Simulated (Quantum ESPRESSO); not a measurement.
Crystal: InTe.

```
CELL_PARAMETERS angstrom
0.00000 3.08000 3.08000
3.08000 0.00000 3.08000
3.08000 3.08000 0.00000
ATOMIC_POSITIONS crystal
Te 0.50000 0.50000 0.50000
In 0.00000 0.00000 0.00000
```

Base run:

| Item | Value |
| --- | --- |
| Program | Quantum ESPRESSO 7.5 |
| Functional | r2SCAN |
| Potentials or basis | SG15 PBE 1.2 |
| Cutoff | 952 eV |
| Density cutoff | 3810 eV |
| k mesh | 6 × 6 × 6 |
| Occupations | fermi-dirac, width 0.05 eV |
| Spin | no spin polarisation |

Its results: band gap on the k mesh none (metal or under the smearing width); pressure 0.5 GPa.

Q: After a change of settings the same cell gave: band gap on the k mesh none (metal or under the smearing width); pressure -0.2 GPa. Which change was it?
A. functional from r2SCAN to RPBE; k mesh from 6 × 6 × 6 to 8 × 8 × 8
B. functional from r2SCAN to LDA; k mesh from 6 × 6 × 6 to 8 × 8 × 8
C. functional from r2SCAN to M06L
D. functional from r2SCAN to SCAN

A: D.

Caveats: the potentials were made for another functional, which shifts forces and pressure; spin-orbit coupling is left out, which moves the levels of the heavy elements; some levels on the path didn't converge (some runs).

Runs at the PBE level aren't shown here.

Run times: 8 timed runs behind this (inputs of 2 atoms) took 82 s to 12 min of wall time each (median 84 s), on one thread of AMD EPYC 7B13 (Zen 3). Of these: RPBE band structure, 83 s; LDA band structure, 84 s; r2SCAN band structure, 8.9 min; SCAN band structure, 9.7 min; M06L band structure, 12 min. Each time covers all that its run computed. The hosts were shared, so the times are rough.
